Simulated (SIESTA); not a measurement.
**CrSBr under changes of volume**

One of the cells (23.554 Å³/atom); the others are scaled copies at fixed shape and fractional positions:

```
Br Cr S
1.0
     3.54046    0.00000    0.00000
     0.00000    4.75547    0.00000
     0.00000    0.00000    8.39404
Br Cr S
2 2 2
Cartesian
  1.7702 2.3777 2.8040
  0.0000 0.0000 5.5901
  0.0000 2.3777 1.0178
  1.7702 0.0000 7.3762
  0.0000 0.0000 0.5918
  1.7702 2.3777 7.8023
```

The cell is a database's computed one.

- Program: SIESTA 5.4.2
- Functional: PBEsol
- Potentials or basis: PseudoDojo 0.4 standard (PBEsol files)
- Basis: DZP (energy shift 0.003 Ry; two zetas on semicore shells)
- Grid cutoff: 800 Ry
- Energy shift: 0.003 Ry
- k mesh: 6 × 4 × 2
- Occupations: fermi-dirac, width 0.05 eV
- Spin: collinear spin, ferromagnetic start
- Starting moments: [0.0, 0.0, 3.0, 3.0, 0.0, 0.0] μB

```csv
volume (Å³/atom),energy over the lowest point (meV/atom),pressure (GPa),gap on the mesh (eV),largest force (eV/Å)
22.141,2.66,1.8,0.22,0.406
22.612,0.00,0.1,0.20,0.204
23.083,1.92,-1.4,0.18,0.119
23.554,?,?,?,?
24.026,17.57,-3.8,0.14,0.356
24.497,30.41,-4.9,0.12,0.458
24.968,46.11,-5.8,0.10,0.582
```

Task: What does the run at 23.554 Å³/atom give?

Result: Energy over the lowest point 7.95 meV/atom; pressure -2.7 GPa; gap on the mesh 0.16 eV; largest force 0.242 eV/Å.

Worked out: A Birch-Murnaghan fit of order 3 (a polynomial in V^(-2/3)) to the other rows has its minimum at 22.64 Å³/atom with B0 = V·E''(V) = 74 GPa and B' = 4.7 at fixed shape and positions, which overstates the stiffness. It gives 7.92 meV/atom at 23.554 Å³/atom, against the run's 7.95, and -dE/dV = -2.7 GPa, against -2.7. A straight line through the other rows of the gap, of slope -0.999 eV per unit of ln V (its deformation potential), gives 0.16 eV, against the run's 0.16.

Energies are extrapolated to zero smearing.

Caveats: the basis of atomic orbitals isn't converged, which shifts pressures, moduli and gaps; only a ferromagnetic start was run, and an antiferromagnetic order may lie lower in energy.

A mesh can miss the band edges. Spin-orbit coupling on Br is left out.

Cost: 7 timed runs behind this (PBEsol single point; inputs of 6 atoms) took 3.1 to 3.5 min of wall time each (median 3.2 min), on one thread of Arm Neoverse V2. Launch command of the longest: `siesta < CrSBr.fdf > CrSBr.out 2>&1`. The hosts were shared with other jobs, which can slow a run.
